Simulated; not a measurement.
# How much do the gradients of TiP₂O₇ depend on the method?

Cell: a Materials Project structure (computed, not necessarily an observed phase), atoms as given.

Space group P2_1 (No. 4); a = 4.8463, b = 7.9965, c = 6.9876 Å, β = 106.01°.

```csv
site,Wyckoff,site symmetry,x,y,z
Ti,2a,1,0.7863,0.5487,0.2702
P3,2a,1,0.6096,0.8653,0.4946
P4,2a,1,0.7622,0.2875,0.8896
O7,2a,1,0.9746,0.7329,0.1693
O8,2a,1,0.8422,0.3936,0.0754
O9,2a,1,0.8486,0.9925,0.5452
O10,2a,1,0.7196,0.6899,0.4803
O11,2a,1,0.5799,0.3731,0.3659
O12,2a,1,0.4300,0.6404,0.0973
O13,2a,1,0.4174,0.9121,0.2770
```

One atom of each set is listed.

First run. Level of theory: DFT, PBE, plane waves and PAW, scalar-relativistic, 420 eV cutoff, Γ-centred 5×3×4 k-points, Fermi–Dirac smearing 0.02 eV.

| site | V_zz (10²¹ V/m²) | η |
| --- | --- | --- |
| Ti | -0.87 | 0.25 |
| P3 | 4.66 | 0.24 |
| P4 | 4.51 | 0.08 |
| O7 | 9.35 | 0.10 |
| O8 | 9.32 | 0.07 |
| O9 | 9.20 | 0.12 |
| O10 | 8.81 | 0.17 |
| O11 | 8.84 | 0.08 |
| O12 | 8.93 | 0.32 |
| O13 | 12.71 | 0.49 |

Second run. The same atoms and settings, except that the functional is r2SCAN and the cutoff is 500 eV.

**Question.** Given the first result, estimate the second.

**Answer.** 

```csv
site,V_zz,η,change of V_zz
Ti,-0.82,0.21,+0.05
P3,4.85,0.23,+0.19
P4,4.71,0.08,+0.20
O7,9.52,0.10,+0.17
O8,9.55,0.08,+0.23
O9,9.37,0.12,+0.17
O10,9.01,0.18,+0.20
O11,9.03,0.08,+0.19
O12,9.16,0.33,+0.23
O13,12.93,0.49,+0.22
```

The largest change of V_zz is on O12, from 8.93 to 9.16. In per cent, |V_zz| changes by -5 on Ti, +4 on P, +2 to +3 on O (all sites that start above 0.5).

For the first run: At this cell the PBE pressure is 6 GPa, so with PBE the cell would grow if it were relaxed. The entry's cell may itself be off. The largest force is 0.7 eV/Å, so the atoms aren't at the calculated equilibrium and relaxing them would move these values.
For the second run: The largest force is 0.3 eV/Å, so the atoms aren't at the calculated equilibrium and relaxing them would move these values.

Of two timed runs behind this (inputs of 20 atoms), the shorter needed 1.7 min of wall time and the longer 3.1 min, on one thread of Arm Neoverse V1. Launch command: `dft run input.yaml --threads 1 --pin off --max-ram 2560MiB --backend cpu --events-out ev --progress --plain --runs-dir out`. The hosts were shared, and the program was a development build.
